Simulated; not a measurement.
YbMn2Sb2

**The experiment.** The Crystallography Open Database holds a cell as deposited of trigonal YbMn2Sb2 (space group P-3m1), temperature not stated (1979): a, c = 4.522, 7.439 Å, 26.35 Å³/atom.

Method: PBE+U (U_eff = 6 eV on Yb 4f), scalar-relativistic; collinear spin; PAW, 420 eV, Γ-centred 6×6×4 mesh, 0.05 eV Gaussian smearing; PAW files: the program's generated set soft_2.

```xyz
5
Lattice="4.4555 0.0000 0.0000 -2.2277 3.8585 0.0000 0.0000 0.0000 7.4134" Properties=species:S:1:pos:R:3 pbc="T T T"
Yb    0.0000    0.0000    0.0000
Mn    0.0000    2.5724    4.5511
Mn    2.2277    1.2862    2.8624
Sb    0.0000    2.5724    1.9013
Sb    2.2277    1.2862    5.5122
```

The chain of runs began from a cell as deposited in COD, expanded in volume.

Magnetic state: antiferromagnetic, site spin moments Mn -3.80, 3.80 μB.

The geometry was relaxed with PBE+U and stays fixed; the gap of the first row includes a band path, the others are on their meshes. A negative pressure means that the level wants a smaller cell.

```csv
level,k-mesh,gap (eV),P (GPa),largest spin moment (μB),f electrons (Löwdin)
PBE+U (U_eff = 6 eV on Yb 4f),6×6×4,metal,0.0,3.80,13.97
PBE+U (U_eff = 3 eV on Yb 4f),6×6×4,metal,-0.3,3.79,13.93
"PBE+U (U_eff = 6 eV on Yb 4f) with spin–orbit coupling, moments started along [001]",6×6×4,metal,-0.1,3.57,13.96
"PBE+U (U_eff = 6 eV on Yb 4f) with spin–orbit coupling, moments started along [111]",6×6×4,metal,-0.1,3.57,13.96
```

(1) And under HSE06 (6×6×4): gap, the largest spin moment, pressure?

(2) Give the gap, the largest spin moment and the pressure for PBE+U (U_eff = 5 eV on Yb 4f) (6×6×4).

Answers:

(1) Gap 0.63 eV, pressure 3.9 GPa, largest spin moment 4.32 μB.

(2) Gap zero (metallic), pressure -0.1 GPa, largest spin moment 3.79 μB.

**Why the levels differ.**

To first order a pressure P at this geometry moves the equilibrium volume by ΔV/V ≈ P/B0, with B0 = 43 GPa from PBE+U's equation of state: PBE+U (U_eff = 3 eV on Yb 4f) −0.35/42.9 = −0.8 %, about 25.3 Å³/atom; PBE+U (U_eff = 6 eV on Yb 4f) with spin–orbit coupling −0.14/42.9 = −0.3 %, about 25.4 Å³/atom; HSE06 3.85/42.9 = +9.0 %, about 27.8 Å³/atom (from 25.49). These are estimates, not relaxations.

The database's cell has 26.35 Å³/atom; among these estimates PBE+U (U_eff = 6 eV on Yb 4f) comes closest, with PBE+U (U_eff = 6 eV on Yb 4f) with spin–orbit coupling about as close.

From U = 3 to 6 eV on Yb the pressure goes from -0.3 to 0.0 GPa, the crystal stays metallic, and the largest spin moment goes from 3.79 to 3.80 μB.

**Against experiment.** PBE+U gives 4.455, 7.413 Å and 25.49 Å³/atom, −3.3 % in volume (−1.1 % in length) from the database's cell. The axes miss by −1.5 %, −0.3 %. PBE more often overestimates volumes; a smaller cell is partly the thermal expansion and zero-point motion that the static lattice lacks, roughly 1.1 to 2.8 % in volume at 300 K (room temperature assumed) by Grüneisen's rule, γ·3k_BT/(B0·V0) with γ of 1 to 2.5, too little for this miss.

Site moments are integrated over atomic spheres, and over Gaussian weights of 0.5 Å with spin–orbit coupling, which catches less, so rows with and without it don't compare exactly; the coupling itself also lowers spin moments.

A gap on the mesh alone may close between its points.

Open d and f shells can converge to several self-consistent states; this is the one that the run reached.

The hybrid's pressure is less tightly converged. Pressures are a third of the stress tensor's trace.

The nearly full 4f shell points to divalent Yb, so the compound can be read as a charge-balanced Zintl phase, with Yb²⁺ and high-spin d⁵ Mn²⁺ balancing Sb³⁻. That explains why changing U on Yb barely moves the pressure or the Mn moment: the filled 4f shell takes little part in the bonding, and the magnetism resides in Mn 3d. The Mn moments fall below the ionic spin-only value largely because Mn 3d mixes with Sb 5p, which delocalises spin into the Mn–Sb network.

HSE06 raises the moment from 3.80 to 4.32 μB, opens a gap and favours a larger cell, a combination that suggests exact exchange localises Mn 3d and weakens its covalent bonding with Sb. The same mixing, if too strong in PBE+U, would account for its undersized cell. Charge balance permits a semiconductor but does not guarantee one, so whether the compound is a metal or a narrow-gap semiconductor remains open. With only one antiferromagnetic order computed, the magnetic ground state is not established either.

Run times: 13 of the runs behind this (inputs of 5 atoms) took 3.8 s to 3 min of wall time each (median 15 s), on 4 threads of AMD EPYC 9R45 (Zen 5). Of these: PBE+U single point (2 runs), 3.8 to 5.5 s each; PBE+U fixed-volume relaxation (7 runs), 13 to 16 s each; PBE+U single point with spin-orbit coupling (2 runs), 20 to 68 s each; HSE06 single point, 3 min. Launch command: `dft run input.yaml --threads 4 --pin off --max-ram 7168MiB --backend cpu --events-out ev --progress --plain --runs-dir out`. The times give a sense of scale, and aren't a controlled comparison. The hosts were shared, and the program was a development build.
